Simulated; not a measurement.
# Al3Ni5: how settings move the results

The task here is to estimate one member of a computed series from the others.

Computed with an electronic-structure code (DFT PBE, scalar-relativistic, plane waves, PAW for the base; runs at other levels say so in their headings and inputs, unless a step's input says otherwise).

2 further runs of the same task are left out: 1 that didn't finish, 1 set aside as unsound or not needed. Runs told in other sessions of the task aren't counted.

## The structure to begin with

Symmetry: Cmmm, No. 65, orthorhombic system. The conventional cell has a = 6.556 Å, b = 7.401 Å, c = 3.725 Å, α = 90.00°, β = 90.00°, γ = 90.00°. Around Al (site symmetry mmm) lie 8 Ni at 2.37 to 2.47 Å. Al (site symmetry m2m) has 10 Ni at 2.44 to 2.53 Å and 2 Al at 2.78 Å in its first shell of neighbours. Ni (site symmetry mmm) has 8 Ni at 2.47 to 2.60 Å and 4 Al at 2.48 Å in its first shell of neighbours. Ni (site symmetry 2/m) has 6 Al at 2.47 to 2.49 Å and 6 Ni at 2.47 to 2.63 Å in its first shell of neighbours. Ni (site symmetry 2mm) has 6 Al at 2.37 to 2.53 Å and 6 Ni at 2.60 to 2.63 Å in its first shell of neighbours.

As a file:

```
CELL_PARAMETERS angstrom
3.27785 -3.70047 0.00000
3.27785 3.70047 0.00000
0.00000 0.00000 3.72527
ATOMIC_POSITIONS crystal
Al 0.50000 0.50000 0.00000
Al 0.77874 0.22126 0.50000
Al 0.22126 0.77874 0.50000
Ni 0.00000 0.00000 0.00000
Ni 0.00000 0.50000 0.00000
Ni 0.50000 0.00000 0.00000
Ni 0.27589 0.27589 0.50000
Ni 0.72411 0.72411 0.50000
```

The structure comes from the Materials Project (structure only); it is used as listed.

## The base input

The input, input.yaml:

```yaml
crystal:
  lattice:
    - [3.2778494058, -3.7004715487, 0.0]
    - [3.2778494058, 3.7004715487, 0.0]
    - [0.0, 0.0, 3.72527337]
  atoms:
    - { symbol: Al, position: [0.5, 0.5, 0.0] }
    - { symbol: Al, position: [0.77873701, 0.22126299, 0.5] }
    - { symbol: Al, position: [0.22126299, 0.77873701, 0.5] }
    - { symbol: Ni, position: [0.0, 0.0, 0.0] }
    - { symbol: Ni, position: [0.0, 0.5, 0.0] }
    - { symbol: Ni, position: [0.5, 0.0, 0.0] }
    - { symbol: Ni, position: [0.27589205, 0.27589205, 0.5] }
    - { symbol: Ni, position: [0.72410795, 0.72410795, 0.5] }
basis:
  ecutwfc: 420
kpoints:
  mp_grid: { grid: [8, 8, 10] }
hamiltonian:
  xc: pbe
scf:
  occupations: { method: gaussian, width: 0.1 }
output:
  forces: true
  stress: true
  eigenvalues: true
  populations: true
  write_density: true
  write_potential: true
  elf: true
  volumetric_format: npy
```

It was run beforehand and gave: -3851.9421 eV/atom at zero smearing, pressure 6.87 GPa, largest force 0.042 eV/Å, no gap on the mesh, in 7 SCF cycles and 48 s.

Set-up of the first run:

The input, input.yaml:

```yaml
crystal:
  lattice:
    - [3.2778494058, -3.7004715487, 0.0]
    - [3.2778494058, 3.7004715487, 0.0]
    - [0.0, 0.0, 3.72527337]
  atoms:
    - { symbol: Al, position: [0.5, 0.5, 0.0] }
    - { symbol: Al, position: [0.77873701, 0.22126299, 0.5] }
    - { symbol: Al, position: [0.22126299, 0.77873701, 0.5] }
    - { symbol: Ni, position: [0.0, 0.0, 0.0] }
    - { symbol: Ni, position: [0.0, 0.5, 0.0] }
    - { symbol: Ni, position: [0.5, 0.0, 0.0] }
    - { symbol: Ni, position: [0.27589205, 0.27589205, 0.5] }
    - { symbol: Ni, position: [0.72410795, 0.72410795, 0.5] }
basis:
  ecutwfc: 420
kpoints:
  mp_grid: { grid: [8, 8, 10] }
hamiltonian:
  xc: lda
scf:
  occupations: { method: gaussian, width: 0.1 }
output:
  forces: true
  stress: true
  eigenvalues: true
relax:
  adjacent_minimum: "off"
  f_tol: 0.01
  max_steps: 60
  cell: { stress_tol: 0.05 }
```

Launch:

```console
> dft run input.yaml --threads 2 --pin off --max-ram 5120MiB --backend cpu --events-out ev --progress --plain --runs-dir out
```

Among the steps run: Relaxing with functional LDA; Relaxation, functional: PBEsol; Relaxing with functional PBE; Relaxing with functional r2SCAN.

One table of the session follows, with a row left open; its other results are not shown here.

It belongs to the step «What the functional of a full relaxation changes». 

| functional | a (Å) | b (Å) | c (Å) | volume (Å³/atom) |
| --- | --- | --- | --- | --- |
| LDA | 6.510 | 7.308 | 3.683 | 10.95 |
| PBEsol | 6.587 | 7.384 | 3.720 | 11.31 |
| PBE | 6.667 | 7.475 | 3.765 | 11.73 |
| r2SCAN | ? | ? | ? | ? |

Q: Estimate the row for r2SCAN from the others.

The run gave: a (Å): 6.582; b (Å): 7.392; c (Å): 3.728; volume (Å³/atom): 11.34. In the column «a (Å)» it lies between LDA (6.510) and PBEsol (6.587).

To keep in mind: The final runs have no spin polarisation, so a magnetic state may lie lower.

Wall-clock times with 8 atoms in the input, where recorded: PBE single point, 48 s; PBE cell relaxation, 3.1 min; LDA cell relaxation, 3.2 min; PBEsol cell relaxation, 3.8 min; r2SCAN cell relaxation, 7 min. They ran on 2 threads of Intel Xeon at 2.5 GHz (Skylake/Cascade Lake). Each time covers all that its run computed. The hosts were shared, so the times are rough. The program was a development build.
